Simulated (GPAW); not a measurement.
# TiS (P-6m2) in GPAW: Fermi surface with PBE+D3M(BJ)

Aim: the Fermi surface of TiS with PBE+D3M(BJ).

All numbers are computed with GPAW 26.7.0; they aren't measurements. Logs are shortened: lines on timing, memory, paths and dates and some standing lists are left out, and cuts for length are marked. The log counts tension as positive stress, the text compression.

## 1. Starting point

The structure is hexagonal, space group P-6m2 (No. 187). Conventional cell: a = 3.267 Å, b = 3.267 Å, c = 3.217 Å, α = 90.00°, β = 90.00°, γ = 120.00°. Ti (site symmetry -6m2) is surrounded by 6 S at 2.48 Å. S (site symmetry -6m2) has 6 Ti at 2.48 Å as nearest neighbours.

The cell comes from a database or a generator and needn't be the stable form of this composition.

## 2. Fermi surface, PBE+D3M(BJ)

The input, run.py:

```python
import json
import numpy as np
from ase import Atoms
from ase.calculators.mixing import SumCalculator
from ase.dft.bandgap import bandgap
from ase.io import write
from ase.units import GPa
from dftd3.ase import DFTD3
from gpaw import GPAW, PW

atoms = Atoms(['Ti', 'S'],
              cell=[[3.2671707815, 0.0, 0.0],
                    [-1.6335853908, 2.8294528953, 0.0],
                    [0.0, 0.0, 3.21706211]],
              scaled_positions=[[0.6666666667, 0.3333333333, 0.0],
                                [0.0, 0.0, 0.5]],
              pbc=True)

calc = GPAW(mode=PW(510),
            xc='PBE',
            kpts={'size': (5, 5, 4), 'gamma': True},
            occupations={'name': 'fermi-dirac', 'width': 0.01},
            setups={'S': 'v3'},
            nbands=-10,
            convergence={'density': 1e-05, 'energy': 1e-05},
            maxiter=150,
            txt='gpaw.txt')
atoms.calc = SumCalculator([calc, DFTD3(method='pbe', damping='d3bjm')])
energy = atoms.get_potential_energy()
forces = atoms.get_forces()
stress = atoms.get_stress()
calc.write('gs.gpw')
write('result.traj', atoms)
print(f'Energy: {energy:.6f} eV')
print('Forces (eV/A):')
print(forces.round(4))
print('Stress (GPa):', (stress / GPa).round(3))
print('Fermi level:', round(calc.get_fermi_level(), 4), 'eV')
print(f'Gap: {bandgap(calc)[0]:.4f} eV, direct: {bandgap(calc, direct=True)[0]:.4f} eV')

size = (8, 8, 6)
dense = calc.fixed_density(kpts={'size': size, 'gamma': True}, update_fermi_level=True,
                           convergence={'bands': 'CBM+2.0', 'eigenstates': 1e-7}, txt='dense.txt')
ef = dense.get_fermi_level()
index = np.round(dense.get_bz_k_points() * size).astype(int) % size
recip = 2 * np.pi * atoms.cell.reciprocal()
sheets = []
for s, e_kn in enumerate(dense.eigenvalues()):
    for n in range(e_kn.shape[1] - 2):
        if e_kn[:, n].min() < ef < e_kn[:, n].max():
            e = np.empty(size)
            e[tuple(index.T)] = e_kn[dense.get_bz_to_ibz_map(), n] - ef
            de = np.array([(np.roll(e, -1, c) - np.roll(e, 1, c)) * size[c] / 2 for c in range(3)])
            v = np.linalg.norm(np.einsum('vc,cxyz->vxyz', np.linalg.inv(recip), de), axis=0)
            w = np.exp(-(e / 0.1)**2) / (0.1 * np.pi**0.5)
            sheets.append({'spin': s, 'band': n, 'filled': (e < 0).mean(), 'dos': w.mean(), 'bottom': e.min(), 'top': e.max(),
                           'velocity': (w * v).sum() / w.sum() * 1.519267e5, 'slice': e[:, :, 0].round(3).tolist()})
            print(f'spin {s} band {n}: filled share {sheets[-1]["filled"]:.3f}, from {e.min():.3f} to {e.max():.3f} eV,',
                  f'{w.mean():.3f} states/eV, mean velocity {sheets[-1]["velocity"]:.3e} m/s')
print('Fermi level on the dense mesh:', round(ef, 4), 'eV,', len(sheets), 'sheets')
json.dump({'ef': ef, 'sheets': sheets}, open('fermi.json', 'w'))
```

Potentials or basis: GPAW PAW data sets (gpaw-data 1.2.1), newer versions, pw.

The run is started by

```bash
$ OMP_NUM_THREADS=1 python run.py
```

gpaw.txt:

```text
__  _  _
 | _ |_)|_||  |
 |__||  | ||/\| - 26.7.0

Input parameters:
  mode=PW(ecut=510.0),
  convergence={'density': 1e-05, 'energy': 1e-05},
  kpts=MonkhorstPack(size=(5, 5, 4), gamma=True),
  maxiter=150,
  nbands=-10,
  occupations=Occupations(name='fermi-dirac', width=0.01),
  setups={'S': 'v3'},
  xc=XC(name='PBE')

Diagonalizing LCAO Hamiltonian
Converting LCAO to pw mode

       S

            Ti

Atoms  # Å, Bohr magnetons
|   | symbol |        x |        y |        z |    initial magnetic moments |
|---|--------|----------|----------|----------|-----------------------------|
| 0 |     Ti | 1.633585 | 0.943151 | 0.000000 | ( 0.0000,  0.0000,  0.0000) |
| 1 |      S | 0.000000 | 0.000000 | 1.608531 | ( 0.0000,  0.0000,  0.0000) |

Unit cell  # Å
| periodic |         x |        y |        z |  lengths |     angles |
|----------|-----------|----------|----------|----------|------------|
|      yes |  3.267171 | 0.000000 | 0.000000 | 3.267171 |  90.000000 |
|      yes | -1.633585 | 2.829453 | 0.000000 | 3.267171 |  90.000000 |
|      yes |  0.000000 | 0.000000 | 3.217062 | 3.217062 | 120.000000 |

Number of symmetries: 12
Symmetry operations  # r_c * U_cc + t_c -> r_c
|    | kind |            matrix            |
|----|------|------------------------------|
|  0 |  σ   |  1, 1, 0,  0,-1, 0,  0, 0, 1 |
|  1 |  C2  |  1, 1, 0,  0,-1, 0,  0, 0,-1 |
|  2 |  E   |  1, 0, 0,  0, 1, 0,  0, 0, 1 |
|  3 |  σ   |  1, 0, 0,  0, 1, 0,  0, 0,-1 |
|  4 |  C3  |  0, 1, 0, -1,-1, 0,  0, 0, 1 |
|  5 |  S3  |  0, 1, 0, -1,-1, 0,  0, 0,-1 |
|  6 |  σ   |  0,-1, 0, -1, 0, 0,  0, 0, 1 |
|  7 |  C2  |  0,-1, 0, -1, 0, 0,  0, 0,-1 |
|  8 |  σ   | -1, 0, 0,  1, 1, 0,  0, 0, 1 |
|  9 |  C2  | -1, 0, 0,  1, 1, 0,  0, 0,-1 |
| 10 |  C3  | -1,-1, 0,  1, 0, 0,  0, 0, 1 |
| 11 |  S3  | -1,-1, 0,  1, 0, 0,  0, 0,-1 |

BZ-sampling:
  Number of BZ points: 100
  Number of IBZ points: 15

  Monkhorst-Pack size: [5, 5, 4]
  Monkhorst-Pack shift: [0.0, 0.0, 0.125]

K-points  # in reciprocal-cell coordinates
|     |                                coordinates |     weight |
|-----|--------------------------------------------|------------|
|   0 | (  0.00000000,   0.00000000,   0.00000000) | 0.01000000 |
|   1 | (  0.00000000,   0.00000000,   0.25000000) | 0.02000000 |
|   2 | (  0.00000000,   0.00000000,   0.50000000) | 0.01000000 |
|   3 | (  0.20000000,   0.00000000,   0.00000000) | 0.06000000 |
|   4 | (  0.20000000,   0.00000000,   0.25000000) | 0.12000000 |
|   5 | (  0.20000000,   0.00000000,   0.50000000) | 0.06000000 |
|   6 | (  0.40000000,  -0.20000000,   0.00000000) | 0.06000000 |
|   7 | (  0.40000000,  -0.20000000,   0.25000000) | 0.12000000 |
|   8 | (  0.40000000,  -0.20000000,   0.50000000) | 0.06000000 |
|   9 | (  0.40000000,   0.00000000,   0.00000000) | 0.06000000 |
| ... |                                            |            |
|  14 | (  0.40000000,   0.40000000,   0.50000000) | 0.06000000 |

Plane wave coefficients: 792
Cutoff: 510.0 eV

Spin-components: 1 (collinear spins)
Bands:           19
Projectors:      11
Spin-degeneracy: 2
Datatype:        complex128

Parallelization:
  kpt:    1
  domain: 1
  band:   1

Density:
  Valence electrons: 18.0
  Components: 1
  Grid points: [18 18 18]
  Charge: 0.0  # |e|

Potential:
  Grid points: [18 18 18]

species:
  Ti:
    name:    Titanium
    Z:       22.0
    valence: 12
    core:    10
    charge:  0.0  # [|e|]
    compensation charges:
      type: gauss
      rc: 0.38  # [Å]
      lmax: 2
    cutoffs:
      filter: 2.23  # [Å]
      core: 1.02  # [Å]
    projectors
    | kind |    occ | energy [eV] | rcut [Å] |
    |------|--------|-------------|----------|
    |   3s |  2.000 |     -62.623 |    1.270 |
    |   4s |  2.000 |      -4.466 |    1.270 |
    |   3p |  6.000 |     -38.862 |    1.058 |
    |   4p |  0.000 |      -1.466 |    1.058 |
    |   3d |  2.000 |      -4.258 |    1.058 |
    |    d |        |      22.953 |    1.058 |

    Using partial waves for Ti as LCAO basis

  S:
    name:    Sulfur
    Z:       16.0
    valence: 6
    core:    10
    charge:  0.0  # [|e|]
    compensation charges:
      type: gauss
      rc: 0.26  # [Å]
      lmax: 2
    cutoffs:
      filter: 2.13  # [Å]
      core: 1.67  # [Å]
    projectors
    | kind |    occ | energy [eV] | rcut [Å] |
    |------|--------|-------------|----------|
    |   3s |  2.000 |     -17.256 |    1.217 |
    |   3p |  4.000 |      -7.009 |    0.953 |
    |    s |        |       9.955 |    1.217 |
    |    p |        |      20.203 |    0.953 |
    |    d |        |       0.000 |    0.847 |

    Using partial waves for S as LCAO basis

Reference energy: -34082.535446  # eV

eigensolver:
  PPCG
  Converge bands: occupied
  niter=2

density mixing:
  MSR1-Mixer
  Pratt-step length: 0.05
  Maximum mixing coefficient: 0.75
  Old densities: 10
  SVD Regularization: 0.005
  Good broyden scale: 1.0
  Trust region scale: 1.0
  Backstep threshold: 4.0
  History deletion threshold: 6.0
  Fourier metric: weight=20.0, sigma=0.015

occupation numbers:
  Fermi-Dirac:
    width: 0.0100  # eV

poisson solver:
  ecut: 4080.0  # eV

xc functional:
  name: PBE with 2 nearest neighbor stencil

convergence criteria:
- Maximum integral of absolute [dens]ity change: 1e-05 electrons / valence electron
- Maximum [total energy] change in last 3 cyles: 1e-05 eV / valence electron
- Maximum integral of absolute [eigenst]ate change: 4e-08 eV^2 / valence electron
maximum number of iterations: 150

SCF iterations
|iter     | |      energy | eigst |  dens |
|---------|-|-------------|-------|-------|
|iter:   1| |  -13.753111 | +0.29 |       |
|iter:   2| |  -13.731314 | -1.78 | -1.33 |
|iter:   3| |  -13.649621 | -2.16 | -1.37 |
|iter:   4| |  -13.656260 | -3.31 | -1.77 |
|iter:   5| |  -13.658974 | -3.46 | -2.06 |
|iter:   6| |  -13.659071 | -4.47 | -2.77 |
|iter:   7| |  -13.659073c| -6.15 | -3.50 |
|iter:   8| |  -13.659074c| -7.18 | -4.10 |
|iter:   9| |  -13.659074c| -7.84c| -4.83 |
|iter:  10| |  -13.659074c| -8.61c| -5.68c|

Converged in 10 steps
Energy contributions relative to reference atoms: (reference = -34082.535446)

Energy contributions:
  Kinetic:          14.169441
  Coulomb:         -13.350926
  Zero:             -0.071553
  External:          0.000000
  Xc:              -14.405845
  Entropy:          -0.000381
  Spinorbit:         0.000000
  ----------------------------
  Free energy:     -13.659265
  Extrapolated:    -13.659074

dipole moment: (-3.126719, -10.567635, -10.215896)  # |e|*Ang

Fermi level: 10.391
Eigenvalues  # (at kpt = [0.000, 0.000, 0.000])
| band index |      eig [eV] | occ [0-2] |
|------------|---------------|-----------|
|          0 |       -47.005 |     2.000 |
|          1 |       -23.336 |     2.000 |
|          2 |       -23.155 |     2.000 |
|          3 |       -23.155 |     2.000 |
|          4 |        -5.518 |     2.000 |
|          5 |         7.080 |     2.000 |
|          6 |         7.080 |     2.000 |
|          7 |         7.489 |     2.000 |
|          8 |         8.105 |     2.000 |
|          9 |        11.543 |     0.000 |
|         10 |        11.543 |     0.000 |
|         11 |        12.848 |     0.000 |
|         12 |        12.848 |     0.000 |
|         13 |        14.084 |     0.000 |
|         14 |        18.028 |     0.000 |
|         15 |        18.584 |     0.000 |
|         16 |        18.584 |     0.000 |
|        ... |               |           |
|         18 |        23.963 |     0.000 |

No gap
No difference between direct/indirect transitions

Forces  # eV/Ang
|       x |        y |       z |
|---------|----------|---------|
| 0.00000 |  0.00000 | 0.00000 |  # Ti   0
| 0.00000 | -0.00000 | 0.00000 |  # S    1

Stress tensor  # eV/Ang^3
|         x |         y |         z |
|-----------|-----------|-----------|
| -0.005211 | -0.000000 |  0.000000 |
| -0.000000 | -0.005211 |  0.000000 |
|  0.000000 |  0.000000 | -0.002969 |

# Writing to gs.gpw (mode='')
```

Wall time 12 s (1 thread of Intel Xeon at 2.80GHz (Skylake/Cascade Lake), shared host); peak memory 0.17 GiB.

What came out:

| Item | Value |
| --- | --- |
| Free energy | -16.3251 eV |
| Pressure | -15.4 GPa |
| Band gap on the k mesh | none (metal or under the smearing width) |
| Dispersion energy per atom | -1.333 eV |

Stress tensor (GPa, compression positive):
```
-15.73   0.00   0.00
  0.00 -15.73   0.00
  0.00   0.00 -14.71
```

Levels at points of the mesh, in eV from the Fermi level:
| k point | band 7 | band 8 | band 9 | band 10 | band 11 | band 12 |
| --- | --- | --- | --- | --- | --- | --- |
| (0.00, 0.00, 0.00) | -3.31 | -2.90 | -2.29 | 1.15 | 1.15 | 2.46 |
| (0.00, 0.00, 0.50) | -2.77 | -2.77 | -0.21 | -0.21 | 1.53 | 1.70 |

Caveat: the k mesh is coarse (spacing up to 0.49 Å⁻¹), so the values aren't converged; the cutoff is short for stress and forces, so pressures can be off by a GPa or more; so large a pressure means that the cell lies far from this level's equilibrium, or that cutoff or potentials fall short; pairwise dispersion overbinds metals, which lowers pressure and volume.
